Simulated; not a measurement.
**Structure optimisation: niobium, bcc**

All numbers below come from DFT, r2SCAN, plane waves (500 eV) with PAW, scalar-relativistic. The PAW files were generated under PBE, with cores re-solved for the functional.

k-point mesh 13×13×13, Fermi-Dirac smearing 0.1 eV, no spin polarisation. Cell and atoms relax.

Starting structure:

```yaml
crystal:
  lattice:
    - [-1.6502, 1.6502, 1.6502]
    - [1.6502, -1.6502, 1.6502]
    - [1.6502, 1.6502, -1.6502]
  atoms:
    - { symbol: Nb, position: [0.0, 0.0, 0.0] }
hamiltonian:
  xc: r2scan
  pseudopotentials:
    kind: paw
    paw:
      Nb: "pseudopotentials/Nb.paw"
basis:
  ecutwfc: 500
  fft_grid_basis: typed
kpoints:
  mp_grid: { grid: [13, 13, 13], shift: [0, 0, 0] }
magnetization:
  spin_polarized: false
scf:
  occupations: { method: fermi_dirac, width: 0.1 }
relax:
  max_steps: 60
  f_tol: 0.01
  cell: {}
```

Task: What cell does the relaxation end in?

Result: Im-3m with a = 3.302 Å; 18.01 Å³ per atom against 17.98 at the start (0.2 %).

Task: How much energy does the relaxation gain?

Result: 0.0 meV per atom.

Timing: the r2SCAN relaxation behind this took 13 s on one thread (processor not recorded). The program was a development build.
